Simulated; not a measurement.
CsSb (P2_12_12_1) from a database structure at its r2SCAN geometry, run in a PAW code at 2 levels of theory. Calculated for a static, non-magnetic cell.

The r2SCAN input:
```yaml
crystal:
  lattice:
    - [7.449988547, 0.0, 0.0]
    - [0.0, 7.7228248694, 0.0]
    - [0.0, 0.0, 13.4405558604]
  atoms:
    - { symbol: Cs, position: [0.5927437913, 0.8946314037, 0.5836528549] }
    - { symbol: Cs, position: [0.8250993341, 0.3361021515, 0.7176423342] }
    - { symbol: Cs, position: [0.4072562087, 0.3946314037, 0.9163471451] }
    - { symbol: Cs, position: [0.3250993341, 0.1638978485, 0.2823576658] }
    - { symbol: Cs, position: [0.0927437913, 0.6053685963, 0.4163471451] }
    - { symbol: Cs, position: [0.9072562087, 0.1053685963, 0.0836528549] }
    - { symbol: Cs, position: [0.1749006659, 0.8361021515, 0.7823576658] }
    - { symbol: Cs, position: [0.6749006659, 0.6638978485, 0.2176423342] }
    - { symbol: Sb, position: [0.5894484621, 0.4338501957, 0.4702634827] }
    - { symbol: Sb, position: [0.0894484621, 0.0661498043, 0.5297365173] }
    - { symbol: Sb, position: [0.6760078789, 0.8230666096, 0.8868886478] }
    - { symbol: Sb, position: [0.4105515379, 0.9338501957, 0.0297365173] }
    - { symbol: Sb, position: [0.3239921211, 0.3230666096, 0.6131113522] }
    - { symbol: Sb, position: [0.8239921211, 0.1769333904, 0.3868886478] }
    - { symbol: Sb, position: [0.9105515379, 0.5661498043, 0.9702634827] }
    - { symbol: Sb, position: [0.1760078789, 0.6769333904, 0.1131113522] }
kpoints:
  mp_grid: { grid: [4, 4, 2] }
  band_path:
    path:
      - [0.0, 0.0, 0.0]
      - [0.5, 0.0, 0.0]
      - [0.5, 0.5, 0.0]
      - [0.0, 0.5, 0.0]
      - [0.0, 0.0, 0.5]
      - [0.5, 0.0, 0.5]
      - [0.5, 0.5, 0.5]
      - [0.0, 0.5, 0.5]
      - [0.0, -0.020833, 0.0]
    npoints: 1
hamiltonian:
  xc: r2scan
scf:
  occupations: { method: fixed }
  n_extra_bands: 8
output:
  forces: true
  stress: true
  eigenvalues: true
```

Main results, then, where recorded, the levels near the gap in eV from the Fermi energy (columns number the bands from 0), one row a point of the path (Γ, X, S, Y, Z, U, R, T, Y–Γ (0.96)):
```
Crystal: 16 atoms, lattice volume = 773.302 Å³
Symmetry: 4 space group operations
Space group: P212121 (ITA 19)
```
```
Basis set: ecut = 500 eV, 19659 PW (Γ)
k-points: 18 of 32
SCF 1 converged in 7 iterations: F = -97490.266054 eV  dr2 = 7.88e-8
Free energy (F): -97490.266054 eV
Fermi energy:    5.617694 eV
--- Forces (eV/Å), atoms counted from 1 ---
  atom   1  Cs      0.00068    -0.00097    -0.00126
  atom   2  Cs      0.00168    -0.00003      0.00065
  atom   3  Cs    -0.00068    -0.00097      0.00126
  atom   4  Cs      0.00168      0.00003    -0.00065
  atom   5  Cs      0.00068      0.00097      0.00126
  atom   6  Cs    -0.00068      0.00097    -0.00126
  atom   7  Cs    -0.00168    -0.00003    -0.00065
  atom   8  Cs    -0.00168      0.00003      0.00065
  atom   9  Sb    -0.00107      0.00082    -0.00045
  atom  10  Sb    -0.00107    -0.00082      0.00045
  atom  11  Sb      0.00027      0.00076    -0.00014
  atom  12  Sb      0.00107      0.00082      0.00045
  atom  13  Sb    -0.00027      0.00076      0.00014
  atom  14  Sb    -0.00027    -0.00076    -0.00014
  atom  15  Sb      0.00107    -0.00082    -0.00045
  atom  16  Sb      0.00027    -0.00076      0.00014
--- Stress (GPa, compression-positive) ---
       -0.004143       0.000000       0.000000
        0.000000      -0.001273       0.000000
        0.000000       0.000000      -0.000765
  P = ⅓ Tr σ = -0.0021 GPa (-0.021 kbar)
```
```tsv
band_93	band_94	band_95	band_96	band_97	band_98
-0.443	-0.035	0.000	0.812	1.357	1.528
-0.753	-0.563	-0.563	1.538	1.538	1.736
-0.610	-0.570	-0.570	1.592	1.592	1.610
-0.450	-0.122	-0.122	1.140	1.140	1.666
-0.495	-0.014	-0.014	1.091	1.091	1.547
-0.801	-0.656	-0.656	1.517	1.517	1.835
-0.594	-0.594	-0.594	1.561	1.561	1.561
-0.449	-0.155	-0.155	1.142	1.142	1.660
-0.444	-0.035	0.000	0.813	1.355	1.526
```

With r2SCAN the gap is 0.81 eV and direct, at Γ.

Q: Another run on the same cell gave
```
Basis set: ecut = 420 eV, 15113 PW (Γ)
k-points: 8
SCF 1 stopped early in 6 iterations: F = -97249.466141 eV  dr2 = 5.03e-6
SCF 2 stopped early in 7 iterations: F = -97309.504197 eV  dr2 = 1.79e-5
hybrid outer 1: dexx = +8.042e-2 eV, tail = 2.78e-4 eV
SCF 3 converged in 5 iterations: F = -97309.503902 eV  dr2 = 6.80e-9
hybrid outer 2: dexx = +6.412e-6 eV, tail = 7.12e-8 eV, Δε = 2.30e-3 eV, ΔF = 2.78e-3 eV/Å
Free energy (F): -97309.503902 eV
Fermi energy:    5.054469 eV
--- Forces (eV/Å), atoms counted from 1 ---
  atom   1  Cs      0.02097      0.02131    -0.03749
  atom   2  Cs      0.01921      0.00228    -0.03896
  atom   3  Cs    -0.02097      0.02131      0.03749
  atom   4  Cs      0.01921    -0.00228      0.03896
  atom   5  Cs      0.02097    -0.02131      0.03749
  atom   6  Cs    -0.02097    -0.02131    -0.03749
  atom   7  Cs    -0.01921      0.00228      0.03896
  atom   8  Cs    -0.01921    -0.00228    -0.03896
  atom   9  Sb    -0.00681    -0.07390      0.01549
  atom  10  Sb    -0.00681      0.07390    -0.01549
  atom  11  Sb    -0.00359    -0.03352      0.11738
  atom  12  Sb      0.00681    -0.07390    -0.01549
  atom  13  Sb      0.00359    -0.03352    -0.11738
  atom  14  Sb      0.00359      0.03352      0.11738
  atom  15  Sb      0.00681      0.07390      0.01549
  atom  16  Sb    -0.00359      0.03352    -0.11738
--- Stress (GPa, compression-positive) ---
       -0.277086       0.000000       0.000000
        0.000000      -0.063569       0.000000
        0.000000       0.000000      -0.195666
  P = ⅓ Tr σ = -0.1788 GPa (-1.788 kbar)
```
```tsv
band_93	band_94	band_95	band_96	band_97	band_98
-0.427	-0.023	0.000	1.772	2.373	2.555
-0.797	-0.553	-0.553	2.553	2.553	2.743
-0.613	-0.548	-0.548	2.596	2.596	2.618
-0.411	-0.115	-0.115	2.121	2.121	2.680
-0.482	-0.008	-0.008	2.080	2.080	2.509
-0.830	-0.686	-0.686	2.540	2.540	2.854
-0.583	-0.583	-0.583	2.563	2.563	2.563
-0.405	-0.155	-0.155	2.128	2.128	2.671
-0.427	-0.023	0.000	1.773	2.371	2.550
```
Which level of theory gave it?

A: It is PBE0, judged by the exchange loop and the size of the gap (a near hybrid could fit too), on 2×2×2; the blocks that differ from the first input, but for the band path:
```yaml
kpoints:
  mp_grid: { grid: [2, 2, 2] }
hamiltonian:
  xc: pbe0
```
PBE0 gives a direct gap of 1.77 eV at Γ. The mean stress, -0.2 GPa, is small, and the program warns that its thresholds are loose for a hybrid's stress.

Small level splittings and stresses of the hybrids carry the error of their coarser meshes.

Totals of different functionals can't be compared.

Spin-orbit coupling is left out, which matters wherever the heavy atoms make up the band edges.

Wall-clock times with 16 atoms in the input: r2SCAN single point, 25 s; PBE band structure, 37 s; PBE relaxation, 72 s; r2SCAN relaxation, 1.9 min; PBE0 single point, 3.5 min. They ran on one NVIDIA H100 GPU, with 2 threads of AMD EPYC 7R13 (Zen 3). The times give a sense of scale, and aren't a controlled comparison. The hosts were shared with other jobs. The program was a development build.
